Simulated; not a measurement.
## Energy ranking of Li₃Pb structures

Theory: DFT PBE, scalar-relativistic, plane waves, PAW. All cells share a 420 eV cutoff and Γ-centred k meshes spaced at most about 0.3 Å⁻¹ (about 0.25 or finer for metals, 2π included). No spin polarisation.

Formation energies are uncorrected and refer to the elements' standard structures at the same level.

These are static total energies at zero pressure. Only the structures computed here compete, so a lower one can exist. For metals, differences of a few meV/atom aren't resolved. These runs have no spin–orbit coupling, which can matter for Pb.

Invented guesses and database cells were relaxed alike, and ends that match in structure were merged. ΔE counts from the first row. Coordination counts all near atoms (those within 1.25 times the shortest distance at each site; a plus sign parts nearer from farther groups; a slash parts the counts of unlike sites). The ends were matched against large subsets of the Crystallography Open Database and the Materials Project, so a missing match doesn't prove that a structure is unreported.

```
#                                        reached from               type and space group  atoms  Å³/atom        coordination  ΔE (meV/atom)  gap on mesh (eV)  in databases                                                checks
1                          a cell as deposited in COD       BiF3 (D0_3), Fm-3m (No. 225)      4     18.8      Li 8+6, Pb 8+6              0              0.00           COD                                                     -
2  a relaxed cell, shaken at random and relaxed again                     R-3c (No. 167)      8     19.0        Li 12, Pb 12             39              0.00      no match  no imaginary mode at Γ (other wave vectors untested)
3                       Ni3Sn (D0_19) type (P6_3/mmc)  Ni3Sn (D0_19), P6_3/mmc (No. 194)      8     19.5        Li 12, Pb 12             50              0.00      no match                                                     -
4                                         random cell               A15, Pm-3n (No. 223)      8     19.4      Li 2+12, Pb 12             52              0.00      no match                                                     -
5                                 Cu3Pd type (P4/mmm)                   P4/mmm (No. 123)      4     19.7  Li 8+4+2, Pb 8+4+2             73              0.00      no match                                                     -
6                           Cu3Au (L1_2) type (Pm-3m)      Cu3Au (L1_2), Pm-3m (No. 221)      4     19.8        Li 12, Pb 12             86              0.00      no match                                                     -
7                                  Li3N type (P6/mmm)             Li3N, P6/mmm (No. 191)      4     29.3        Li 2/6, Pb 8            283              0.00      no match                                                     -
```

The lowest: Space group Fm-3m (No. 225), cubic, a = 6.698 Å. Li on a site of symmetry m-3m has 8 Li at 2.90 Å and 6 Pb at 3.35 Å; around Li on a site of symmetry -43m lie 4 Li at 2.90 Å, 4 Pb at 2.90 Å and 6 Li at 3.35 Å; Pb is surrounded by 8 Li at 2.90 Å and 6 Li at 3.35 Å. Its energy over the elements is −0.33 eV/atom. It is a structure that the Crystallography Open Database (COD) lists.

Space group Fm-3m (No. 225). a = 6.698 Å, b = 6.698 Å, c = 6.698 Å, α = 90.00°, β = 90.00°, γ = 90.00°
| atom | site | symmetry | x | y | z |
| --- | --- | --- | --- | --- | --- |
| Li | 4b | m-3m | 0.5000 | 0.0000 | 0.0000 |
| Li | 8c | -43m | 0.2500 | 0.7500 | 0.7500 |
| Pb | 4a | m-3m | 0.0000 | 0.0000 | 0.0000 |

The second: Space group R-3c (No. 167), trigonal, a = 8.029 Å, c = 8.187 Å. Li is surrounded by 4 Li at 2.73–2.83 Å, 4 Pb at 3.00–3.04 Å and 4 Li at 3.22 Å; Pb is surrounded by 12 Li at 3.00–3.04 Å. Counting all near atoms, the first has Li 8+6, Pb 8+6 and the second has Li 12, Pb 12. Shaken at random and relaxed again, row 4 falls into row 2, 12 meV/atom lower, so it is a saddle point or a shallow minimum. Cells without such a test can be saddle points. Some candidate types were left out of the draw beforehand, so a known form may be missing.
